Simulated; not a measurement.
# Al2Ru: elastic constants, part 3 of 3

The task, for Al2Ru: relax the cell, tighten the relaxation for response calculations and compute the elastic constants.

DFT PBE, scalar-relativistic, plane waves, PAW. The steps go on from the part before.

## Step 5: Strained cells: the elastic tensor

Contents of input.yaml:

```yaml
crystal:
  lattice:
    - [0.0, 4.0263970985, 4.4178067486]
    - [2.3687667506, 0.0, 4.4178067486]
    - [2.3687667506, 4.0263970985, 0.0]
  atoms:
    - { symbol: Al, position: [0.0790579258, 0.4209420742, 0.0790579258] }
    - { symbol: Al, position: [0.4209420742, 0.0790579258, 0.4209420742] }
    - { symbol: Al, position: [0.1709420742, 0.8290579258, 0.1709420742] }
    - { symbol: Al, position: [0.8290579258, 0.1709420742, 0.8290579258] }
    - { symbol: Ru, position: [0.75, 0.75, 0.75] }
    - { symbol: Ru, position: [0.5, 0.5, 0.5] }
basis:
  ecutwfc: 420
kpoints:
  mp_grid: { grid: [10, 10, 10] }
hamiltonian:
  xc: pbe
scf:
  occupations: { method: gaussian, width: 0.01 }
output:
  forces: true
  stress: true
  eigenvalues: true
elastic:
  mode: relaxed_ion
  stencil: two_point
```

Command:

```sh
$ dft run input.yaml --threads 2 --pin off --max-ram 5120MiB --backend cpu --events-out ev --progress --plain --runs-dir out
```

Standard output:

```text
Warning: RAYON_NUM_THREADS=2 ignored (pool sized by the plan → 2); use --threads N
Engine: dft, x86_64-unknown-linux-gnu
Pseudopotentials: kind: paw
Pseudopotential: Al, paw, valence charge 3, recommended cutoff 420 eV (normal), Al.paw
Pseudopotential: Ru, paw, valence charge 16, recommended cutoff 420 eV (normal), Ru.paw
Functional definition: PBE
  parameter kappa = 0.804
  parameter beta = 0.06672455060314922
  exchange = pbe_x(kappa = kappa, mu = beta*pi^2/3)
  correlation = pbe_c(beta = beta)
Crystal: 6 atoms, lattice volume = 84.271 Å³
Basis set: ecut = 420 eV, 1633 PW (Γ), exchange–correlation on 80×72×64 points (8 copies of the dense FFT grid, shifted against one another)
Bands: 28, of which v1, the nominal top of the filled ones, is band 22 counted from 1 (21 counted from 0)
Symmetry: 8 space group operations
Space group: Fddd (ITA 70), of the structure as read, at distance tolerance 4.4e-5 Å
k-points: 171 of 1000
Non-local potential: Al, projectors of the file, l = 0: 2, l = 1: 2, l = 2: 1
Non-local potential: Ru, projectors of the file, l = 0: 3, l = 1: 2, l = 2: 2, l = 3: 1
PAW form: soft (Blöchl's): semilocal exchange-correlation on the pseudo side does not see the compensation charge
PAW one-centre angular grid: Al, 110 points (default); XC on 64 Gauss nodes
PAW one-centre angular grid: Ru, 590 points (default); XC on 64 Gauss nodes
Initial density: superposition of atomic densities (neutral atoms: chi_scale 0, normalization atom), corrected by the library's trained network
Initial wavefunctions: pseudopotential atomic-orbital guess
Functional: x = pbe(κ = 0.804, μ = 0.2195149727645171), c = pbe(β = 0.06672455060314922)
SCF iter   1: F=—  HF=-13911.548021 eV  |F-HF|=—  |Δ(HF+E_count)|=         —  Δρ=3.73e-3  dr2=1.11e-2  ethr=1.77e-3  ⟨swp⟩=7.0  Hψ=22620  notcnv=0
preconditioner: auto → none  [insulator: Δε(μ)=0.136 eV  Ē_g=6.390 eV  σ=0.010 eV  W_gap=1.00  n_scr=16 (ndim 8)  ℏωp=21.4 eV  f_vac=0.000  D(μ)=0.00/eV (n_scr^D=0)  ε∞_Penn≈12.2]
SCF iter   2: F=—  HF=-13911.547123 eV  |F-HF|=—  |Δ(HF+E_count)|=   8.98e-4  Δρ=1.55e-3  dr2=9.00e-4  ethr=2.51e-5  ⟨swp⟩=2.4  Hψ=9495  notcnv=0  defer=247
SCF iter   3: F=—  HF=-13911.547408 eV  |F-HF|=—  |Δ(HF+E_count)|=   2.85e-4  Δρ=4.12e-4  dr2=4.49e-5  ethr=2.05e-6  ⟨swp⟩=2.3  Hψ=7694  notcnv=0  defer=247
SCF iter   4: F=—  HF=-13911.547404 eV  |F-HF|=—  |Δ(HF+E_count)|=   3.83e-6  Δρ=2.48e-5  dr2=3.98e-7  ethr=1.02e-7  ⟨swp⟩=2.2  Hψ=7138  notcnv=0  defer=247
SCF iter   5: F=—  HF=-13911.547403 eV  |F-HF|=—  |Δ(HF+E_count)|=   8.43e-7  Δρ=6.05e-6  dr2=1.23e-8  ethr=9.06e-10  ⟨swp⟩=2.4  Hψ=7860  notcnv=0  defer=247
SCF iter   6: F=—  HF=-13911.547403 eV  |F-HF|=—  |Δ(HF+E_count)|=   2.35e-9  Δρ=1.03e-6  dr2=6.37e-10  ethr=2.79e-11  ⟨swp⟩=2.0  Hψ=7335  notcnv=0  defer=247
SCF iter   7: F=—  HF=-13911.547403 eV  |F-HF|=—  |Δ(HF+E_count)|=  2.00e-10  Δρ=1.81e-7  dr2=2.36e-11  ethr=1.45e-12  ⟨swp⟩=2.0  Hψ=8052  notcnv=0  defer=247
SCF iter   8: F=—  HF=-13911.547403 eV  |F-HF|=—  |Δ(HF+E_count)|=  1.82e-12  Δρ=2.95e-8  dr2=2.43e-13  ethr=5.36e-14 (applied; sched 1.00e-12)  ⟨swp⟩=2.1  Hψ=6891  notcnv=0  defer=247
SCF iter   9: F=-13911.547403 eV  HF=-13911.547403 eV  |F-HF|=3.64e-12  |Δ(HF+E_count)|=    0.00e0  Δρ=3.78e-9  dr2=2.49e-15  ethr=1.00e-12  ⟨swp⟩=7.7  Hψ=19085  notcnv=0
SCF 1 converged in 9 iterations: F = -13911.547403 eV  dr2 = 2.49e-15
relax step   1: F+E_penalty+E_count = -13911.54740321 eV  Δ(F+E_penalty+E_count) = +0.000e0 eV  max|allowed force component| = 1.622e-4 eV/Å  Δτ_max = 0.0000 Å  (9 SCF iters, accepted)
[... from here on, the SCF cycles and remarks between the steps are left out ...]
relax step   2: F+E_penalty+E_count = -13911.54740322 eV  Δ(F+E_penalty+E_count) = -4.546e-9 eV  max|allowed force component| = 2.957e-5 eV/Å  Δτ_max = 0.0000 Å  (9 SCF iters, accepted)
relax step   1: F+E_penalty+E_count = -13911.54703019 eV  Δ(F+E_penalty+E_count) = +0.000e0 eV  max|allowed force component| = 1.061e-2 eV/Å  Δτ_max = 0.0000 Å  (8 SCF iters, accepted)
relax step   2: F+E_penalty+E_count = -13911.54705019 eV  Δ(F+E_penalty+E_count) = -2.000e-5 eV  max|allowed force component| = 5.311e-5 eV/Å  Δτ_max = 0.0009 Å  (7 SCF iters, accepted)
relax step   3: F+E_penalty+E_count = -13911.54705019 eV  Δ(F+E_penalty+E_count) = -4.984e-10 eV  max|allowed force component| = 3.794e-8 eV/Å  Δτ_max = 0.0000 Å  (10 SCF iters, accepted)
relax step   1: F+E_penalty+E_count = -13911.54703193 eV  Δ(F+E_penalty+E_count) = +0.000e0 eV  max|allowed force component| = 1.066e-2 eV/Å  Δτ_max = 0.0000 Å  (8 SCF iters, accepted)
relax step   2: F+E_penalty+E_count = -13911.54705232 eV  Δ(F+E_penalty+E_count) = -2.039e-5 eV  max|allowed force component| = 1.127e-4 eV/Å  Δτ_max = 0.0009 Å  (7 SCF iters, accepted)
relax step   3: F+E_penalty+E_count = -13911.54705232 eV  Δ(F+E_penalty+E_count) = -2.274e-9 eV  max|allowed force component| = 8.271e-8 eV/Å  Δτ_max = 0.0000 Å  (9 SCF iters, accepted)
relax step   1: F+E_penalty+E_count = -13911.54707908 eV  Δ(F+E_penalty+E_count) = +0.000e0 eV  max|allowed force component| = 3.126e-5 eV/Å  Δτ_max = 0.0000 Å  (8 SCF iters, accepted)
relax step   1: F+E_penalty+E_count = -13911.54707492 eV  Δ(F+E_penalty+E_count) = +0.000e0 eV  max|allowed force component| = 9.216e-6 eV/Å  Δτ_max = 0.0000 Å  (8 SCF iters, accepted)
relax step   1: F+E_penalty+E_count = -13911.54702080 eV  Δ(F+E_penalty+E_count) = +0.000e0 eV  max|allowed force component| = 3.123e-3 eV/Å  Δτ_max = 0.0000 Å  (8 SCF iters, accepted)
relax step   2: F+E_penalty+E_count = -13911.54702254 eV  Δ(F+E_penalty+E_count) = -1.743e-6 eV  max|allowed force component| = 3.302e-7 eV/Å  Δτ_max = 0.0003 Å  (10 SCF iters, accepted)
relax step   1: F+E_penalty+E_count = -13911.54701270 eV  Δ(F+E_penalty+E_count) = +0.000e0 eV  max|allowed force component| = 3.060e-3 eV/Å  Δτ_max = 0.0000 Å  (9 SCF iters, accepted)
relax step   2: F+E_penalty+E_count = -13911.54701437 eV  Δ(F+E_penalty+E_count) = -1.673e-6 eV  max|allowed force component| = 6.904e-7 eV/Å  Δτ_max = 0.0003 Å  (10 SCF iters, accepted)
relax step   1: F+E_penalty+E_count = -13911.54730222 eV  Δ(F+E_penalty+E_count) = +0.000e0 eV  max|allowed force component| = 1.090e-2 eV/Å  Δτ_max = 0.0000 Å  (8 SCF iters, accepted)
relax step   2: F+E_penalty+E_count = -13911.54731866 eV  Δ(F+E_penalty+E_count) = -1.644e-5 eV  max|allowed force component| = 1.012e-2 eV/Å  Δτ_max = 0.0016 Å  (7 SCF iters, accepted)
relax step   3: F+E_penalty+E_count = -13911.54733166 eV  Δ(F+E_penalty+E_count) = -1.300e-5 eV  max|allowed force component| = 7.923e-4 eV/Å  Δτ_max = 0.0008 Å  (7 SCF iters, accepted)
relax step   4: F+E_penalty+E_count = -13911.54733203 eV  Δ(F+E_penalty+E_count) = -3.679e-7 eV  max|allowed force component| = 3.207e-4 eV/Å  Δτ_max = 0.0001 Å  (10 SCF iters, accepted)
relax step   5: F+E_penalty+E_count = -13911.54733207 eV  Δ(F+E_penalty+E_count) = -4.083e-8 eV  max|allowed force component| = 1.185e-5 eV/Å  Δτ_max = 0.0001 Å  (10 SCF iters, accepted)
relax step   1: F+E_penalty+E_count = -13911.54730222 eV  Δ(F+E_penalty+E_count) = +0.000e0 eV  max|allowed force component| = 1.090e-2 eV/Å  Δτ_max = 0.0000 Å  (8 SCF iters, accepted)
relax step   2: F+E_penalty+E_count = -13911.54733205 eV  Δ(F+E_penalty+E_count) = -2.983e-5 eV  max|allowed force component| = 3.017e-4 eV/Å  Δτ_max = 0.0012 Å  (7 SCF iters, accepted)
relax step   3: F+E_penalty+E_count = -13911.54733207 eV  Δ(F+E_penalty+E_count) = -1.277e-8 eV  max|allowed force component| = 1.755e-5 eV/Å  Δτ_max = 0.0000 Å  (10 SCF iters, accepted)
relax step   1: F+E_penalty+E_count = -13911.54724447 eV  Δ(F+E_penalty+E_count) = +0.000e0 eV  max|allowed force component| = 8.927e-3 eV/Å  Δτ_max = 0.0000 Å  (8 SCF iters, accepted)
relax step   2: F+E_penalty+E_count = -13911.54726856 eV  Δ(F+E_penalty+E_count) = -2.409e-5 eV  max|allowed force component| = 1.462e-2 eV/Å  Δτ_max = 0.0017 Å  (7 SCF iters, accepted)
relax step   3: F+E_penalty+E_count = -13911.54725809 eV  Δ(F+E_penalty+E_count) = +1.046e-5 eV  max|allowed force component| = 1.649e-2 eV/Å  Δτ_max = 0.0015 Å  (8 SCF iters, rejected (line search))
relax step   4: F+E_penalty+E_count = -13911.54728105 eV  Δ(F+E_penalty+E_count) = -1.249e-5 eV  max|allowed force component| = 1.798e-5 eV/Å  Δτ_max = 0.0007 Å  (7 SCF iters, accepted)
relax step   1: F+E_penalty+E_count = -13911.54724447 eV  Δ(F+E_penalty+E_count) = +0.000e0 eV  max|allowed force component| = 8.927e-3 eV/Å  Δτ_max = 0.0000 Å  (8 SCF iters, accepted)
relax step   2: F+E_penalty+E_count = -13911.54728105 eV  Δ(F+E_penalty+E_count) = -3.658e-5 eV  max|allowed force component| = 8.491e-5 eV/Å  Δτ_max = 0.0020 Å  (7 SCF iters, accepted)
relax step   3: F+E_penalty+E_count = -13911.54728105 eV  Δ(F+E_penalty+E_count) = -1.040e-9 eV  max|allowed force component| = 4.001e-7 eV/Å  Δτ_max = 0.0000 Å  (10 SCF iters, accepted)
relax step   1: F+E_penalty+E_count = -13911.54728410 eV  Δ(F+E_penalty+E_count) = +0.000e0 eV  max|allowed force component| = 9.719e-3 eV/Å  Δτ_max = 0.0000 Å  (9 SCF iters, accepted)
relax step   2: F+E_penalty+E_count = -13911.54729336 eV  Δ(F+E_penalty+E_count) = -9.256e-6 eV  max|allowed force component| = 1.134e-2 eV/Å  Δτ_max = 0.0012 Å  (8 SCF iters, accepted)
relax step   3: F+E_penalty+E_count = -13911.54728257 eV  Δ(F+E_penalty+E_count) = +1.079e-5 eV  max|allowed force component| = 1.807e-2 eV/Å  Δτ_max = 0.0015 Å  (8 SCF iters, rejected (line search))
relax step   4: F+E_penalty+E_count = -13911.54730242 eV  Δ(F+E_penalty+E_count) = -9.059e-6 eV  max|allowed force component| = 3.005e-4 eV/Å  Δτ_max = 0.0007 Å  (7 SCF iters, accepted)
relax step   5: F+E_penalty+E_count = -13911.54730243 eV  Δ(F+E_penalty+E_count) = -1.723e-8 eV  max|allowed force component| = 3.615e-5 eV/Å  Δτ_max = 0.0000 Å  (10 SCF iters, accepted)
relax step   1: F+E_penalty+E_count = -13911.54728410 eV  Δ(F+E_penalty+E_count) = +0.000e0 eV  max|allowed force component| = 9.719e-3 eV/Å  Δτ_max = 0.0000 Å  (9 SCF iters, accepted)
relax step   2: F+E_penalty+E_count = -13911.54730243 eV  Δ(F+E_penalty+E_count) = -1.833e-5 eV  max|allowed force component| = 5.860e-5 eV/Å  Δτ_max = 0.0009 Å  (7 SCF iters, accepted)
relax step   3: F+E_penalty+E_count = -13911.54730243 eV  Δ(F+E_penalty+E_count) = -8.149e-10 eV  max|allowed force component| = 1.513e-5 eV/Å  Δτ_max = 0.0000 Å  (10 SCF iters, accepted)
iter 1 solved again at ethr=1.00e-12 eV; its pass at ethr=3.10e-3 eV (dr2=1.96e-10 eV) is discarded
SCF iter   1: F=—  HF=-13911.547342 eV  |F-HF|=—  |Δ(HF+E_count)|=         —  Δρ=5.37e-7  dr2=2.27e-10  ethr=1.00e-12  ⟨swp⟩=2.0  Hψ=39924  notcnv=0
SCF iter   2: F=—  HF=-13911.547302 eV  |F-HF|=—  |Δ(HF+E_count)|=   3.95e-5  Δρ=3.46e-7  dr2=1.35e-10  ethr=5.17e-13 (applied; sched 1.00e-12)  ⟨swp⟩=3.6  Hψ=18054  notcnv=0
SCF iter   3: F=—  HF=-13911.547302 eV  |F-HF|=—  |Δ(HF+E_count)|=  1.46e-11  Δρ=2.01e-7  dr2=3.61e-11  ethr=3.07e-13 (applied; sched 1.00e-12)  ⟨swp⟩=1.1  Hψ=8105  notcnv=0
SCF iter   4: F=—  HF=-13911.547302 eV  |F-HF|=—  |Δ(HF+E_count)|=  1.82e-12  Δρ=1.43e-7  dr2=1.73e-11  ethr=8.21e-14 (applied; sched 1.00e-12)  ⟨swp⟩=1.0  Hψ=7896  notcnv=0
SCF iter   5: F=—  HF=-13911.547302 eV  |F-HF|=—  |Δ(HF+E_count)|=  1.82e-12  Δρ=9.86e-8  dr2=7.69e-12  ethr=3.93e-14 (applied; sched 1.00e-12)  ⟨swp⟩=1.0  Hψ=7896  notcnv=0
SCF iter   6: F=—  HF=-13911.547302 eV  |F-HF|=—  |Δ(HF+E_count)|=    0.00e0  Δρ=7.52e-8  dr2=4.48e-12  ethr=1.75e-14 (applied; sched 1.00e-12)  ⟨swp⟩=1.0  Hψ=7896  notcnv=0
SCF iter   7: F=—  HF=-13911.547302 eV  |F-HF|=—  |Δ(HF+E_count)|=  1.82e-12  Δρ=4.98e-8  dr2=1.93e-12  ethr=1.02e-14 (applied; sched 1.00e-12)  ⟨swp⟩=1.0  Hψ=7896  notcnv=0
SCF iter   8: F=—  HF=-13911.547302 eV  |F-HF|=—  |Δ(HF+E_count)|=  3.64e-12  Δρ=2.84e-8  dr2=6.23e-13  ethr=4.39e-15 (applied; sched 1.00e-12)  ⟨swp⟩=1.0  Hψ=7896  notcnv=0
SCF iter   9: F=—  HF=-13911.547302 eV  |F-HF|=—  |Δ(HF+E_count)|=  3.64e-12  Δρ=1.95e-8  dr2=2.92e-13  ethr=1.42e-15 (applied; sched 1.00e-12)  ⟨swp⟩=1.0  Hψ=7896  notcnv=0
iter 10 did not close the SCF: its close was put off for the readings that it lacked (scf_convergence_deferred on its scf_iter line)
SCF iter  10: F=-13911.547302 eV  HF=-13911.547302 eV  |F-HF|=0.00e0  |Δ(HF+E_count)|=  5.46e-12  Δρ=3.82e-10  dr2=7.42e-17  ethr=6.64e-16 (applied; sched 1.00e-12)  ⟨swp⟩=2.0  Hψ=11282  notcnv=0
iter 11 did not close the SCF: its close was put off for the readings that it lacked (scf_convergence_deferred on its scf_iter line)
SCF iter  11: F=-13911.547302 eV  HF=-13911.547302 eV  |F-HF|=5.46e-12  |Δ(HF+E_count)|=  3.64e-12  Δρ=1.08e-10  dr2=5.36e-18  ethr=2.27e-16 (applied; sched 1.00e-12)  ⟨swp⟩=1.0  Hψ=7896  notcnv=0
iter 12 did not close the SCF: its close was put off for the readings that it lacked (scf_convergence_deferred on its scf_iter line)
SCF iter  12: F=-13911.547302 eV  HF=-13911.547302 eV  |F-HF|=1.82e-12  |Δ(HF+E_count)|=  5.46e-12  Δρ=4.16e-11  dr2=2.23e-18  ethr=2.27e-16 (applied; sched 1.00e-12)  ⟨swp⟩=1.0  Hψ=7896  notcnv=0
iter 13 did not close the SCF: its close was put off for the readings that it lacked (scf_convergence_deferred on its scf_iter line)
SCF iter  13: F=-13911.547302 eV  HF=-13911.547302 eV  |F-HF|=5.46e-12  |Δ(HF+E_count)|=  3.64e-12  Δρ=1.43e-11  dr2=1.93e-19  ethr=2.27e-16 (applied; sched 1.00e-12)  ⟨swp⟩=1.0  Hψ=7896  notcnv=0
SCF iter  14: F=-13911.547302 eV  HF=-13911.547302 eV  |F-HF|=3.64e-12  |Δ(HF+E_count)|=  5.46e-12  Δρ=4.66e-12  dr2=1.33e-20  ethr=1.00e-12  ⟨swp⟩=1.1  Hψ=16950  notcnv=0
SCF 50 converged in 14 iterations: F = -13911.547302 eV  dr2 = 1.33e-20
SCF converged after 13 iterations
Free energy (F): -13911.547403 eV
Harris-Foulkes:  -13911.547403 eV  (|F-HF|=1.82e-12)
Internal energy: -13911.547403 eV  (E = F + TS)
E sigma→0 (E₀):  -13911.547403 eV
Fermi energy:    13.843771 eV
--- Per-component energies (eV) ---
  E_band       = -300.734140
  E_kinetic    = 1130.741868
  E_local      = -4242.868482  (includes V_loc(G=0)·N_el)
  E_nonlocal   = 728.509472
  E_hartree    = 1571.617274
  E_xc         = -544.557956
  E_vxc        = -600.176333  (∫ρ·V_xc dr)
  E_paw        = -8792.774182  (= ΣΔE_a)
  E_vpaw       = -460.174841  (= ΣTr[D̂ρ^β])
  E_aug_tail   = -0.000373  (compensation charges beyond the density's cutoff)
  E_ewald      = -3762.215025
  E_smearing   = -0.000000  (= −TS)
  E_closure    = -0.000000  (closes the sum)
  Σ components = -13911.547403   (vs F -13911.547403, Δ=0.00e0)
--- Forces (eV/Å), atoms counted from 1 ---
  atom   1  Al     0.00000000    -0.00002957    -0.00000000
  atom   2  Al    -0.00000000     0.00002957    -0.00000000
  atom   3  Al    -0.00000000     0.00002957     0.00000000
  atom   4  Al     0.00000000    -0.00002957     0.00000000
  atom   5  Ru     0.00000000     0.00000000     0.00000000
  atom   6  Ru    -0.00000000     0.00000000    -0.00000000
  max |Σ_I F_I| component: 0.00e0 eV/Å
--- Stress (GPa, compression-positive) ---
        0.000163      -0.000000      -0.000000
       -0.000000      -0.002586       0.000000
       -0.000000       0.000000      -0.005116
  P = ⅓ Tr σ = -0.0025 GPa (-0.025 kbar)
--- Band table (eV; the first three rows and the last of 171) ---
  k-point 0: bands = ["-58.7419", "-58.7307", "-28.8690", "-28.7911", "-28.7865", "-28.7375", "-28.7270", "-28.7248", "2.9201", "7.6985", "9.2629", "9.2966", "9.7882", "10.2164", "10.4264", "10.5081", "10.6252", "10.9421", "11.8607", "12.5798", "12.5942", "13.8002", "15.4559", "16.0637", "16.1162", "16.3183", "16.5132", "17.1694"]
[... 3 lines left out ...]
--- Elastic constants: 6 strain directions × 2 members + reference (group order 8) ---
  dense FFT box of the reference and of every strained cell: 40×36×32
  strains applied: 11, 22, 33, 23, 13, 12; error gains: componentwise 1.00 (the most a stress slope's error grows in a printed constant), spectral 1.00 (1 for all six strains in a standard setting)
  reference relaxed by the batch: 2 steps; max|allowed force component| 1.62e-4 eV/Å at the deck's positions, 2.96e-5 at the last accepted step, 2.96e-5 by the solve of record
  largest displacement 1.2e-5 Å; the constants are those of the deck's cell at these positions:
  atoms:
    - { symbol: Al, position: [0.07905645427341396, 0.42094354572658615, 0.07905645427341385] }
    - { symbol: Al, position: [0.4209435457265862, 0.0790564542734139, 0.42094354572658615] }
    - { symbol: Al, position: [0.1709435457265862, 0.829056454273414, 0.170943545726586] }
    - { symbol: Al, position: [0.8290564542734141, 0.1709435457265861, 0.8290564542734139] }
    - { symbol: Ru, position: [0.75, 0.7500000000000002, 0.7499999999999999] }
    - { symbol: Ru, position: [0.5000000000000001, 0.5000000000000001, 0.4999999999999999] }
  C = ∂σ_k/∂η_j (tension-positive GPa; Voigt order 11 22 33 23 13 12):
       333.736     69.546    102.014      0.000      0.000      0.000
        69.556    310.634     83.441     -0.000     -0.000      0.000
       101.989     83.429    365.370     -0.000      0.000      0.000
         0.000     -0.000     -0.000     69.056      0.000      0.000
        -0.000      0.000     -0.000     -0.000    115.297      0.000
         0.000      0.000      0.000      0.000     -0.000     95.572
  reference stress σ⁰ (GPa):     -0.000      0.003      0.005     -0.000      0.000      0.000
  C* (energy form; C + prestress term) asymmetry max|C*_kj − C*_jk| = 1.946e-2 GPa — a small one proves nothing (zero by symmetry where the batch's group is 432, −43m or m−3m); a large one is finite-difference/SCF noise where every solve meets its electron count
  moduli (Voigt/Reuss/Hill, GPa): K = 168.86/167.20/168.03   G = 106.30/100.81/103.55   E = 257.72   ν = 0.244
  mechanically stable: yes (min eigenvalue of sym C = 69.06 GPa)
  strain η (Voigt 11):  stress-route row diagonal C_11 = 333.74 GPa, energy-path curvature d²(F+E_count+ΔE)/dδ²/Ω₀ = 333.69 GPa
         δ    σ_11 (GPa)             F (eV)   n_scf  n_hpsi   n_pw
    -2.000e-3      -0.6730      -13911.5470502      13   96947   1662   relax 3 steps, max|allowed force component| 3.79e-8 eV/Å
     2.000e-3       0.6620      -13911.5470523      13   96465   1669   relax 3 steps, max|allowed force component| 8.27e-8 eV/Å
  strain η (Voigt 22):  stress-route row diagonal C_22 = 310.63 GPa, energy-path curvature d²(F+E_count+ΔE)/dδ²/Ω₀ = 310.63 GPa
         δ    σ_22 (GPa)             F (eV)   n_scf  n_hpsi   n_pw
    -2.000e-3      -0.6243      -13911.5470791      13   98033   1662   relax 1 steps, max|allowed force component| 3.13e-5 eV/Å
     2.000e-3       0.6183      -13911.5470749      13   98126   1669   relax 1 steps, max|allowed force component| 9.22e-6 eV/Å
  strain η (Voigt 33):  stress-route row diagonal C_33 = 365.37 GPa, energy-path curvature d²(F+E_count+ΔE)/dδ²/Ω₀ = 365.38 GPa
         δ    σ_33 (GPa)             F (eV)   n_scf  n_hpsi   n_pw
    -2.000e-3      -0.7316      -13911.5470225      13   97611   1662   relax 2 steps, max|allowed force component| 3.30e-7 eV/Å
     2.000e-3       0.7299      -13911.5470144      13   95832   1665   relax 2 steps, max|allowed force component| 6.90e-7 eV/Å
  strain η (Voigt 23):  stress-route row diagonal C_44 = 69.06 GPa, energy-path curvature d²(F+E_count+ΔE)/dδ²/Ω₀ = 69.05 GPa
         δ    σ_23 (GPa)             F (eV)   n_scf  n_hpsi   n_pw
    -2.000e-3      -0.1381      -13911.5473321      14  169287   1663   relax 5 steps, max|allowed force component| 1.18e-5 eV/Å
     2.000e-3       0.1381      -13911.5473321      14  169572   1663   relax 3 steps, max|allowed force component| 1.76e-5 eV/Å
  strain η (Voigt 13):  stress-route row diagonal C_55 = 115.30 GPa, energy-path curvature d²(F+E_count+ΔE)/dδ²/Ω₀ = 115.29 GPa
         δ    σ_13 (GPa)             F (eV)   n_scf  n_hpsi   n_pw
    -2.000e-3      -0.2306      -13911.5472811      13  162575   1662   relax 4 steps, max|allowed force component| 1.80e-5 eV/Å
     2.000e-3       0.2306      -13911.5472811      13  162503   1662   relax 3 steps, max|allowed force component| 4.00e-7 eV/Å
  strain η (Voigt 12):  stress-route row diagonal C_66 = 95.57 GPa, energy-path curvature d²(F+E_count+ΔE)/dδ²/Ω₀ = 95.55 GPa
         δ    σ_12 (GPa)             F (eV)   n_scf  n_hpsi   n_pw
    -2.000e-3      -0.1911      -13911.5473024      14  170612   1666   relax 5 steps, max|allowed force component| 3.61e-5 eV/Å
     2.000e-3       0.1911      -13911.5473024      14  170321   1666   relax 3 steps, max|allowed force component| 1.51e-5 eV/Å
```

Run time: 14 min. Hardware: 2 threads of Intel Xeon at 2.70GHz, shared host; peak memory 0.92 GiB.

Derived from the tensor and the density, 6.110 g/cm³, with v_l = √((B+4G/3)/ρ), v_t = √(G/ρ), v_m = [(2/v_t³+1/v_l³)/3]^(−1/3) and Θ = (ħ/k_B)·v_m·(6π²n/V)^(1/3):

| quantity | value |
| --- | --- |
| bulk modulus B | 168.0 GPa |
| shear modulus G | 103.6 GPa |
| B/G | 1.62 |
| universal anisotropy index | 0.28 |
| sound speeds v_l, v_t | 7078, 4117 m/s |
| Debye temperature Θ | 564 K |

Young's modulus by Cartesian direction:

```csv
direction,E (GPa)
"(1, 0, 0)",298
"(0, 1, 0)",285
"(0, 0, 1)",321
"(1, 1, 0)",246
"(1, 0, 1)",296
"(0, 1, 1)",202
"(1, 1, 1)",227
```

## Step 6: Outcome

The summary covers parts 1 to 3. Changes of volume or cell count from the first structure of part 1.

| quantity | value |
| --- | --- |
| relaxed cell (conventional) | a = 4.738 Å, b = 8.053 Å, c = 8.836 Å, α = 90.00°, β = 90.00°, γ = 90.00° |
| space group (0.01 Å) | Fddd (No. 70) |
| volume | 14.05 Å³/atom |
| formation energy (elements from runs with the same settings, not shown) | -0.69 eV/atom |
| C11, C12, C44 (relaxed-ion) | 334, 70, 69 GPa |
| C33, C13, C66 (relaxed-ion) | 365, 102, 96 GPa |
| B, G, E (Hill) (relaxed-ion) | 168, 104, 258 GPa |
| Poisson ratio (relaxed-ion) | 0.24 |
| Debye temperature | 564 K |

What this shows: The cell grew by 2.2 % in volume on relaxing. It is stable against strain: the least eigenvalue of C is 69 GPa. By Pugh's rule of thumb B/G = 1.62 (under 1.75) points to a brittle solid; Young's modulus ranges from about 202 to 321 GPa with direction.
